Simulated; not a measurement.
Crystal: ZnF2.

```
Zn F
1.0
     4.70480    0.00000    0.00000
     0.00000    4.70480    0.00000
     0.00000    0.00000    3.13380
Zn F
2 4
Cartesian
  2.3524 2.3524 1.5669
  0.0000 0.0000 0.0000
  3.7751 0.9297 1.5669
  3.2821 3.2821 0.0000
  0.9297 3.7751 1.5669
  1.4227 1.4227 0.0000
```

```yaml
Program: an electronic-structure code
Task: relaxation of cell and atoms
Functional: PBE
Potentials_or_basis: JTH PAW
Cutoff: "1500 eV (not typed: the program's choice for these potentials)"
k_mesh: 6 × 6 × 9
Occupations: fermi-dirac, width 0.05 eV
Spin: no spin polarisation
```

At the start: volume 11.56 Å³/atom.

Task: Where does the relaxation end?

Result: It ends after 7 steps and the volume is 12.18 Å³/atom (+5.3 %); space group P4_2/mnm (No. 136, to 0.05 Å).

The path:
```
step  energy change (eV)  largest force (eV/Å)  volume (Å³)
   1              0.0000                0.0189        69.37
   2             -0.0429                0.0350        71.00
   3             -0.0597                0.0367        72.77
   4             -0.0603                0.0122        72.88
   5             -0.0606                0.0015        73.03
   6             -0.0607                0.0002        73.05
   7             -0.0620                0.0002        73.05
```

Final structure:
```
Zn F
1.0
     4.79744    0.00000    0.00000
     0.00000    4.79744    0.00000
     0.00000    0.00000    3.17414
Zn F
2 4
Cartesian
  2.3987 2.3987 1.5871
  0.0000 0.0000 0.0000
  3.8588 0.9386 1.5871
  3.3373 3.3373 0.0000
  0.9386 3.8588 1.5871
  1.4601 1.4601 0.0000
```

Caveat: the plane-wave basis is chosen anew once the cell has moved, so the energies of steps on either side of that aren't comparable.

Time and hardware: the PBE cell relaxation behind this (6 atoms in its input) took 2.2 min of wall time on 2 threads of Arm Neoverse V2, with a peak memory of 1.1 GiB. The command was `dft run input.yaml --threads 2 --pin off --max-ram 5632MiB --backend cpu --events-out ev --progress --plain --runs-dir out`. The host was shared, and the program was a development build.
